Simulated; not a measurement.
## Calculated field gradients at the nuclei for CdSeO3

The cell is a Materials Project structure (computed, not necessarily an observed phase).

Space group P2_1/c (No. 14); a = 5.7601, b = 12.9340, c = 8.6620 Å, β = 101.45°.

| site | Wyckoff | site symmetry | x | y | z |
| --- | --- | --- | --- | --- | --- |
| Cd1 | 4e | 1 | 0.6218 | 0.7551 | 0.1485 |
| Cd2 | 4e | 1 | 0.1836 | 0.5770 | 0.8885 |
| Se9 | 4e | 1 | 0.4168 | 0.9746 | 0.7675 |
| Se10 | 4e | 1 | 0.9723 | 0.3315 | 0.5192 |
| O17 | 4e | 1 | 0.0323 | 0.3500 | 0.3358 |
| O18 | 4e | 1 | 0.7586 | 0.2373 | 0.4952 |
| O19 | 4e | 1 | 0.1588 | 0.9810 | 0.6332 |
| O22 | 4e | 1 | 0.5384 | 0.4046 | 0.2747 |
| O24 | 4e | 1 | 0.5975 | 0.5783 | 0.1525 |
| O26 | 4e | 1 | 0.7742 | 0.7620 | 0.9144 |

One atom of each set is listed.

Method: Kohn–Sham DFT, r2SCAN, plane waves and PAW, scalar-relativistic, 500 eV cutoff, Γ-centred 4×2×3 k-points, Fermi–Dirac smearing 0.02 eV.

C_Q = eQV_zz/h, which is 24.18 MHz for Q = 1 b and V_zz = 10²¹ V/m²; η = (V_xx − V_yy)/V_zz. ν_Q = 3|C_Q|/[2I(2I − 1)].

O-17: I = 5/2, Q = -25.58 mb. Q values from Pyykkö, Mol. Phys. 116, 1328 (2018).

Task: Which values are expected at the nuclei?

Result: 

```tsv
site	atoms	first shell	C_Q (MHz)	η	ν_Q (MHz)
O17	4	1 Se at 1.71 Å, 2 Cd at 2.29–2.32 Å	-8.60	0.29	1.29
O18	4	1 Se at 1.72 Å, 2 Cd at 2.30–2.31 Å	-8.53	0.50	1.28
O19	4	1 Se at 1.70 Å, 2 Cd at 2.28–2.31 Å	-8.58	0.40	1.29
O22	4	1 Se at 1.71 Å, 2 Cd at 2.30–2.35 Å	-8.32	0.41	1.25
O24	4	1 Se at 1.72 Å, 2 Cd at 2.29–2.43 Å; also 1 Cd at 2.96 Å	-8.44	0.44	1.27
O26	4	1 Se at 1.71 Å; also 2 Cd at 2.31–2.37 Å	-8.67	0.40	1.30
```

At O17, O18, O19, O22 and O24 V_zz points along its shortest bond, to Se (within 6°) in each case. At O26 V_zz points along its bond to Se (within 7°).

Cd, Se have no stable isotope with a ground-state quadrupole moment in the table, so these sites are left out.

The largest force is 0.3 eV/Å, so the atoms aren't at the calculated equilibrium and relaxing them would move these values. Without spin–orbit coupling (the program notes it for Cd) the gradients can shift by some per cent, and by up to a factor of two, as the program warns.

The run behind this (40 atoms in its input) needed 8.4 min on one thread of Arm Neoverse V2. The command was `dft run input.yaml --threads 1 --pin off --max-ram 3072MiB --backend cpu --events-out ev --progress --plain --runs-dir out`. The host was shared, so the time is rough. The program was a development build.
